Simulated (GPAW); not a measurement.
# DyN (Fm-3m) in GPAW: convergence with plane-wave cutoff (eV)

Aim: find how far plane-wave cutoff (eV) must go before the results for DyN settle, at r2SCAN. This setting moves, with any that are tied to it; all else stays.

Program: GPAW 26.7.0. These are calculated values, not measurements. Logs are shortened: lines on timing, memory, paths and dates and some standing lists are left out, and cuts for length are marked. The log counts tension as positive stress, the text compression.

### 1 The crystal as given

It takes space group Fm-3m (No. 225, cubic). Conventional cell: a = 4.905 Å, b = 4.905 Å, c = 4.905 Å, α = 90.00°, β = 90.00°, γ = 90.00°. Dy (site symmetry m-3m) is surrounded by 6 N at 2.45 Å. N (site symmetry m-3m) has 6 Dy at 2.45 Å as nearest neighbours.

### 2 With plane-wave cutoff (eV) 300

Contents of run.py:

```python
from ase.dft.bandgap import bandgap
from ase.io import read, write
from ase.units import GPa
from gpaw import GPAW, PW

atoms = read('DyN.xyz')
atoms.set_initial_magnetic_moments([5.0, 0.0])

calc = GPAW(mode=PW(300),
            xc='MGGA_X_R2SCAN+MGGA_C_R2SCAN',
            kpts={'size': (7, 7, 7), 'gamma': True},
            occupations={'name': 'fermi-dirac', 'width': 0.05},
            nbands=26,
            convergence={'density': 1e-05, 'energy': 1e-05},
            maxiter=100,
            txt='gpaw.txt')
atoms.calc = calc
energy = atoms.get_potential_energy()
forces = atoms.get_forces()
stress = atoms.get_stress()
calc.write('gs.gpw')
write('result.traj', atoms)
print(f'Energy: {energy:.6f} eV')
print('Forces (eV/A):')
print(forces.round(4))
print('Stress (GPa):', (stress / GPa).round(3))
print('Moments:', calc.get_magnetic_moments().round(3))
print('Fermi level:', round(calc.get_fermi_level(), 4), 'eV')
print(f'Gap: {bandgap(calc)[0]:.4f} eV, direct: {bandgap(calc, direct=True)[0]:.4f} eV')
```

Contents of DyN.xyz:

```xyz
2
Lattice="0.0000000000 2.4525000000 2.4525000000 2.4525000000 0.0000000000 2.4525000000 2.4525000000 2.4525000000 0.0000000000" Properties=species:S:1:pos:R:3 pbc="T T T"
Dy     0.0000000000      0.0000000000      0.0000000000
N      2.4525000000      2.4525000000      2.4525000000
```

Potentials or basis: GPAW PAW data sets (gpaw-data 1.2.1), pw.

Run with:

```bash
$ OMP_NUM_THREADS=1 python run.py
```

gpaw.txt:

```text
__  _  _
 | _ |_)|_||  |
 |__||  | ||/\| - 26.7.0

Input parameters:
  mode=PW(ecut=300.0),
  convergence={'density': 1e-05, 'energy': 1e-05},
  kpts=MonkhorstPack(size=(7, 7, 7), gamma=True),
  maxiter=100,
  nbands=26,
  occupations=Occupations(name='fermi-dirac', width=0.05),
  xc=XC(name='MGGA_X_R2SCAN+MGGA_C_R2SCAN')

Diagonalizing LCAO Hamiltonian
Converting LCAO to pw mode

               N

       Dy

Atoms  # Å, Bohr magnetons
|   | symbol |        x |        y |        z |    initial magnetic moments |
|---|--------|----------|----------|----------|-----------------------------|
| 0 |     Dy | 0.000000 | 0.000000 | 0.000000 | ( 0.0000,  0.0000,  5.0000) |
| 1 |      N | 2.452500 | 2.452500 | 2.452500 | ( 0.0000,  0.0000,  0.0000) |

Unit cell  # Å
| periodic |        x |        y |        z |  lengths |    angles |
|----------|----------|----------|----------|----------|-----------|
|      yes | 0.000000 | 2.452500 | 2.452500 | 3.468359 | 60.000000 |
|      yes | 2.452500 | 0.000000 | 2.452500 | 3.468359 | 60.000000 |
|      yes | 2.452500 | 2.452500 | 0.000000 | 3.468359 | 60.000000 |

Number of symmetries: 48
Symmetry operations  # r_c * U_cc + t_c -> r_c
|    | kind |            matrix            |
|----|------|------------------------------|
|  0 |  σ   |  1, 0, 0,  1, 0,-1,  1,-1, 0 |
|  1 |  C2  |  1, 0, 0,  1,-1, 0,  1, 0,-1 |
|  2 |  E   |  1, 0, 0,  0, 1, 0,  0, 0, 1 |
|  3 |  σ   |  1, 0, 0,  0, 0, 1,  0, 1, 0 |
|  4 |  C4  |  1, 0,-1,  1, 0, 0,  1,-1, 0 |
|  5 |  S6  |  1, 0,-1,  1,-1, 0,  1, 0, 0 |
|  6 |  σ   |  1, 0,-1,  0, 1,-1,  0, 0,-1 |
|  7 |  C3  |  1, 0,-1,  0, 0,-1,  0, 1,-1 |
|  8 |  S6  |  1,-1, 0,  1, 0, 0,  1, 0,-1 |
|  9 |  C4  |  1,-1, 0,  1, 0,-1,  1, 0, 0 |
| 10 |  C3  |  1,-1, 0,  0,-1, 1,  0,-1, 0 |
| 11 |  σ   |  1,-1, 0,  0,-1, 0,  0,-1, 1 |
| 12 |  σ   |  0, 1, 0,  1, 0, 0,  0, 0, 1 |
| 13 |  C4  |  0, 1, 0,  0, 1,-1, -1, 1, 0 |
| 14 |  C3  |  0, 1, 0,  0, 0, 1,  1, 0, 0 |
| 15 |  S6  |  0, 1, 0, -1, 1, 0,  0, 1,-1 |
| 16 |  C2  |  0, 1,-1,  1, 0,-1,  0, 0,-1 |
| 17 |  σ   |  0, 1,-1,  0, 1, 0, -1, 1, 0 |
| 18 |  S4  |  0, 1,-1,  0, 0,-1,  1, 0,-1 |
| 19 |  C4  |  0, 1,-1, -1, 1, 0,  0, 1, 0 |
| 20 |  C3  |  0, 0, 1,  1, 0, 0,  0, 1, 0 |
| 21 |  σ   |  0, 0, 1,  0, 1, 0,  1, 0, 0 |
| 22 |  S6  |  0, 0, 1,  0,-1, 1, -1, 0, 1 |
| 23 |  C4  |  0, 0, 1, -1, 0, 1,  0,-1, 1 |
| 24 |  S4  |  0, 0,-1,  1, 0,-1,  0, 1,-1 |
| 25 |  C3  |  0, 0,-1,  0, 1,-1,  1, 0,-1 |
| 26 |  C2  |  0, 0,-1,  0,-1, 0, -1, 0, 0 |
| 27 |  S6  |  0, 0,-1, -1, 0, 0,  0,-1, 0 |
| 28 |  S4  |  0,-1, 1,  1,-1, 0,  0,-1, 0 |
| 29 |  C4  |  0,-1, 1,  0, 0, 1, -1, 0, 1 |
| 30 |  C2  |  0,-1, 1,  0,-1, 0,  1,-1, 0 |
| 31 |  σ   |  0,-1, 1, -1, 0, 1,  0, 0, 1 |
| 32 |  C3  |  0,-1, 0,  1,-1, 0,  0,-1, 1 |
| 33 |  S6  |  0,-1, 0,  0, 0,-1, -1, 0, 0 |
| 34 |  S4  |  0,-1, 0,  0,-1, 1,  1,-1, 0 |
| 35 |  C2  |  0,-1, 0, -1, 0, 0,  0, 0,-1 |
| 36 |  C2  | -1, 1, 0,  0, 1, 0,  0, 1,-1 |
| 37 |  S6  | -1, 1, 0,  0, 1,-1,  0, 1, 0 |
| 38 |  S4  | -1, 1, 0, -1, 0, 1, -1, 0, 0 |
| 39 |  C3  | -1, 1, 0, -1, 0, 0, -1, 0, 1 |
| 40 |  S6  | -1, 0, 1,  0, 0, 1,  0,-1, 1 |
| 41 |  C2  | -1, 0, 1,  0,-1, 1,  0, 0, 1 |
| 42 |  C3  | -1, 0, 1, -1, 1, 0, -1, 0, 0 |
| 43 |  S4  | -1, 0, 1, -1, 0, 0, -1, 1, 0 |
| 44 |  C2  | -1, 0, 0,  0, 0,-1,  0,-1, 0 |
| 45 |  i   | -1, 0, 0,  0,-1, 0,  0, 0,-1 |
[... 100 lines left out ...]

Reference energy: -332296.175859  # eV

eigensolver:
  PPCG
  Converge bands: occupied
  niter=2

density mixing:
  MSR1-Mixer
  Pratt-step length: 0.05
  Maximum mixing coefficient: 0.75
  Old densities: 10
  SVD Regularization: 0.005
  Good broyden scale: 1.0
  Trust region scale: 1.0
  Backstep threshold: 4.0
  History deletion threshold: 6.0
  Fourier metric: weight=20.0, sigma=0.015

occupation numbers:
  Fermi-Dirac:
    width: 0.0500  # eV

poisson solver:
  ecut: 2400.0  # eV

xc functional:
  name: MGGA_X_R2SCAN+MGGA_C_R2SCAN with 2 nearest neighbor stencil

convergence criteria:
- Maximum integral of absolute [dens]ity change: 1e-05 electrons / valence electron
- Maximum [total energy] change in last 3 cyles: 1e-05 eV / valence electron
- Maximum integral of absolute [eigenst]ate change: 4e-08 eV^2 / valence electron
maximum number of iterations: 100

SCF iterations
|iter     | |      energy | eigst |  dens |  magmom |
|---------|-|-------------|-------|-------|---------|
|iter:   1| |  -32.550849 | -0.45 |       |  +4.8320|
|iter:   2| |  -25.256777 | -2.10 | -0.97 |  +4.8415|
|iter:   3| |-90668313.043750 | +9.62 | -0.97 |  +3.6235|
|iter:   4| |  -19.192603 | +2.73 | +1.66 |  +4.8628|
|iter:   5| |  -28.849791 | +1.23 | -0.30 |  +4.9998|
|iter:   6| |  -26.653385 | -0.73 | -0.68 |  +5.1176|
|iter:   7| |  -25.514270 | -1.57 | -0.71 |  +5.1706|
|iter:   8| |  -25.459216 | -2.37 | -1.30 |  +5.2056|
|iter:   9| |  -25.484929 | -3.07 | -1.49 |  +5.1986|
|iter:  10| |  -25.426853 | -2.92 | -1.50 |  +5.1949|
|iter:  11| |  -25.405216 | -3.45 | -1.80 |  +5.1439|
|iter:  12| |  -25.405228 | -4.10 | -2.09 |  +5.0685|
|iter:  13| |  -25.404901 | -4.60 | -2.47 |  +5.0291|
|iter:  14| |  -25.404879 | -5.84 | -3.20 |  +5.0351|
|iter:  15| |  -25.404884c| -6.69 | -3.56 |  +5.0353|
|iter:  16| |  -25.404882c| -7.31 | -3.82 |  +5.0353|
|iter:  17| |  -25.404886c| -7.91c| -4.23 |  +5.0351|
|iter:  18| |  -25.404887c| -8.01c| -5.16c|  +5.0351|

Converged in 18 steps
Energy contributions relative to reference atoms: (reference = -332296.175859)

Energy contributions:
  Kinetic:         -87.214235
  Coulomb:          82.054989
  Zero:              1.589648
  External:          0.000000
  Xc:              -21.800907
  Entropy:          -0.068764
  Spinorbit:         0.000000
  ----------------------------
  Free energy:     -25.439269
  Extrapolated:    -25.404887

dipole moment: (-26.220110, -26.220110, -26.220110)  # |e|*Ang

Total magnetic moment: (0.000000, 0.000000, 5.035075)

Local magnetic moments
|        x |        y |        z |
|----------|----------|----------|
| 0.000000 | 0.000000 | 4.945672 |  # Dy   0
| 0.000000 | 0.000000 | 0.009027 |  # N    1

Fermi level: 11.206
Eigenvalues  # (at kpt = [0.000, 0.000, 0.000])
| band index |      eig [eV] | occ [0-1] |      eig [eV] | occ [0-1] |
|------------|---------------|-----------|---------------|-----------|
|          0 |       -37.866 |     1.000 |       -35.204 |     1.000 |
|        ... |               |           |               |           |
|          4 |        -4.840 |     1.000 |        -4.683 |     1.000 |
|          5 |         5.572 |     1.000 |         9.563 |     1.000 |
|          6 |         5.572 |     1.000 |         9.563 |     1.000 |
|          7 |         5.573 |     1.000 |         9.571 |     1.000 |
|          8 |         6.285 |     1.000 |        10.650 |     1.000 |
|          9 |         6.285 |     1.000 |        11.384 |     0.028 |
[... 8 lines left out ...]
|         18 |        13.982 |     0.000 |        14.344 |     0.000 |
|         19 |        15.627 |     0.000 |        16.539 |     0.000 |
|        ... |               |           |               |           |
|         25 |        36.860 |     0.000 |        37.387 |     0.000 |

No gap
No difference between direct/indirect transitions

Forces  # eV/Ang
|       x |       y |       z |
|---------|---------|---------|
| 0.00000 | 0.00000 | 0.00000 |  # Dy   0
| 0.00000 | 0.00000 | 0.00000 |  # N    1

Stress tensor  # eV/Ang^3
|         x |         y |         z |
|-----------|-----------|-----------|
|  0.341521 | -0.000000 | -0.000000 |
| -0.000000 |  0.341521 |  0.000000 |
| -0.000000 |  0.000000 |  0.341521 |

# Writing to gs.gpw (mode='')
```

It took 42 s on 1 thread of Arm Neoverse V2, shared host; peak memory 0.92 GiB.

What came out:

| Item | Value |
| --- | --- |
| Free energy | -25.4393 eV |
| Pressure | -54.7 GPa |
| Band gap on the k mesh | none (metal or under the smearing width) |
| Net moment | 5.04 μB per cell |
| Site moments | Dy +4.95; N +0.01 μB |

### 3 With plane-wave cutoff (eV) 350

run.py: that of step 2 with these lines changed.

```diff
@@ -8,3 +8,3 @@
 
-calc = GPAW(mode=PW(300),
+calc = GPAW(mode=PW(350),
             xc='MGGA_X_R2SCAN+MGGA_C_R2SCAN',
```

DyN.xyz is that of step 2.

Potentials or basis: GPAW PAW data sets (gpaw-data 1.2.1), pw.

Run with:

```bash
$ OMP_NUM_THREADS=1 python run.py
```

Wall time 52 s (1 thread of Arm Neoverse V2, shared host); peak memory 0.92 GiB.

Results:

| Property | Result |
| --- | --- |
| Free energy | -27.4800 eV |
| Pressure | -43.3 GPa |
| Band gap on the k mesh | none (metal or under the smearing width) |
| Net moment | 5.04 μB per cell |
| Site moments | Dy +4.94; N +0.01 μB |

### 4 With plane-wave cutoff (eV) 400

run.py: that of step 3 with these lines changed.

```diff
@@ -8,3 +8,3 @@
 
-calc = GPAW(mode=PW(350),
+calc = GPAW(mode=PW(400),
             xc='MGGA_X_R2SCAN+MGGA_C_R2SCAN',
```

DyN.xyz is that of step 3.

Run with:

```bash
$ OMP_NUM_THREADS=1 python run.py
```

It took 46 s on 1 thread of Arm Neoverse V2, shared host; peak memory 0.93 GiB.

Results:

* Free energy: -28.7775 eV
* Pressure: -33.7 GPa
* Band gap on the k mesh: none (metal or under the smearing width)
* Net moment: 5.04 μB per cell
* Site moments: Dy +4.94; N +0.01 μB

### 5 With plane-wave cutoff (eV) 500

run.py: that of step 4 with these lines changed.

```diff
@@ -8,3 +8,3 @@
 
-calc = GPAW(mode=PW(400),
+calc = GPAW(mode=PW(500),
             xc='MGGA_X_R2SCAN+MGGA_C_R2SCAN',
```

DyN.xyz is that of step 4.

Run with:

```bash
$ OMP_NUM_THREADS=1 python run.py
```

Run time: 69 s. Hardware: 1 thread of Arm Neoverse V2, shared host; peak memory 0.94 GiB.

Results:

| Property | Result |
| --- | --- |
| Free energy | -30.0673 eV |
| Pressure | -17.0 GPa |
| Band gap on the k mesh | none (metal or under the smearing width) |
| Net moment | 5.03 μB per cell |
| Site moments | Dy +4.94; N +0.01 μB |

### 6 With plane-wave cutoff (eV) 600

run.py: that of step 5 with these lines changed.

```diff
@@ -8,3 +8,3 @@
 
-calc = GPAW(mode=PW(500),
+calc = GPAW(mode=PW(600),
             xc='MGGA_X_R2SCAN+MGGA_C_R2SCAN',
```

DyN.xyz is that of step 5.

Potentials or basis: GPAW PAW data sets (gpaw-data 1.2.1), pw.

Run with:

```bash
$ OMP_NUM_THREADS=1 python run.py
```

It took 68 s on 1 thread of Arm Neoverse V2, shared host; peak memory 0.95 GiB.

It converged, with:

```
Free energy            : -30.4818 eV
Pressure               : -9.0 GPa
Band gap on the k mesh : none (metal or under the smearing width)
Net moment             : 5.03 μB per cell
Site moments           : Dy +4.94; N +0.01 μB
```

### 7 With plane-wave cutoff (eV) 700

run.py: that of step 6 with these lines changed.

```diff
@@ -8,3 +8,3 @@
 
-calc = GPAW(mode=PW(600),
+calc = GPAW(mode=PW(700),
             xc='MGGA_X_R2SCAN+MGGA_C_R2SCAN',
```

DyN.xyz is that of step 6.

Run with:

```bash
$ OMP_NUM_THREADS=1 python run.py
```

Run time: 2.5 min. Hardware: 1 thread of Arm Neoverse V2, shared host; peak memory 0.98 GiB.

The run converged. Its results:

| Quantity | Value |
| --- | --- |
| Free energy | -30.6136 eV |
| Pressure | -6.1 GPa |
| Band gap on the k mesh | none (metal or under the smearing width) |
| Net moment | 5.03 μB per cell |
| Site moments | Dy +4.94; N +0.01 μB |

### 8 With plane-wave cutoff (eV) 800

run.py: that of step 7 with these lines changed.

```diff
@@ -8,3 +8,3 @@
 
-calc = GPAW(mode=PW(700),
+calc = GPAW(mode=PW(800),
             xc='MGGA_X_R2SCAN+MGGA_C_R2SCAN',
```

DyN.xyz is that of step 7.

Run with:

```bash
$ OMP_NUM_THREADS=1 python run.py
```

It took 2.5 min on 1 thread of Arm Neoverse V2, shared host; peak memory 0.98 GiB.

The run converged. Its results:

```
Free energy            : -30.6516 eV
Pressure               : -4.8 GPa
Band gap on the k mesh : none (metal or under the smearing width)
Net moment             : 5.03 μB per cell
Site moments           : Dy +4.94; N +0.01 μB
```

### 9 With plane-wave cutoff (eV) 1000

run.py: that of step 8 with these lines changed.

```diff
@@ -8,3 +8,3 @@
 
-calc = GPAW(mode=PW(800),
+calc = GPAW(mode=PW(1000),
             xc='MGGA_X_R2SCAN+MGGA_C_R2SCAN',
```

DyN.xyz is that of step 8.

Potentials or basis: GPAW PAW data sets (gpaw-data 1.2.1), pw.

Run with:

```bash
$ OMP_NUM_THREADS=1 python run.py
```

Run time: 3.8 min. Hardware: 1 thread of Arm Neoverse V2, shared host; peak memory 1 GiB.

It converged, with:

| Item | Value |
| --- | --- |
| Free energy | -30.6632 eV |
| Pressure | -4.4 GPa |
| Band gap on the k mesh | none (metal or under the smearing width) |
| Net moment | 5.03 μB per cell |
| Site moments | Dy +4.94; N +0.01 μB |

### 10 With plane-wave cutoff (eV) 1200

run.py: that of step 9 with these lines changed.

```diff
@@ -8,3 +8,3 @@
 
-calc = GPAW(mode=PW(1000),
+calc = GPAW(mode=PW(1200),
             xc='MGGA_X_R2SCAN+MGGA_C_R2SCAN',
```

DyN.xyz is that of step 9.

Run with:

```bash
$ OMP_NUM_THREADS=1 python run.py
```

It took 4.3 min on 1 thread of Arm Neoverse V2, shared host; peak memory 1.1 GiB.

Results (log left out):

| Item | Value |
| --- | --- |
| Free energy | -30.6671 eV |
| Pressure | -4.3 GPa |
| Band gap on the k mesh | none (metal or under the smearing width) |
| Net moment | 5.03 μB per cell |
| Site moments | Dy +4.94; N +0.01 μB |

### 11 Result

| plane-wave cutoff (eV) | energy less the tightest run, at zero smearing (meV/atom) | pressure (GPa) | SCF cycles | CPU time (s) | peak memory (GiB) |
| --- | --- | --- | --- | --- | --- |
| 300 | 2613.46 | -54.72 | 18 | 42 | 0.92 |
| 350 | 1593.35 | -43.35 | 20 | 52 | 0.92 |
| 400 | 944.74 | -33.67 | 17 | 46 | 0.93 |
| 500 | 299.87 | -17.02 | 14 | 69 | 0.94 |
| 600 | 92.63 | -8.98 | 16 | 68 | 0.95 |
| 700 | 26.74 | -6.05 | 17 | 150 | 0.98 |
| 800 | 7.74 | -4.77 | 17 | 150 | 0.98 |
| 1000 | 1.93 | -4.41 | 17 | 230 | 1 |
| 1200 | 0.00 | -4.31 | 17 | 260 | 1.1 |

Against the tightest run, the pressure stays within 0.1 GPa from 1000 on. Not settled before the last step: the energy (to 1 meV/atom). The tightest run that finished is the yardstick and may itself not be fully converged.

Caveats: one-centre terms of the f shell are cut off; the magnetic or orbital state may not be the lowest; the PAW data sets were made with another functional, which shifts forces and pressure a little; spin-orbit coupling is left out, which moves the levels of the heavy elements; without U or exact exchange the f levels are misplaced, which can close gaps and shift moments and volumes.
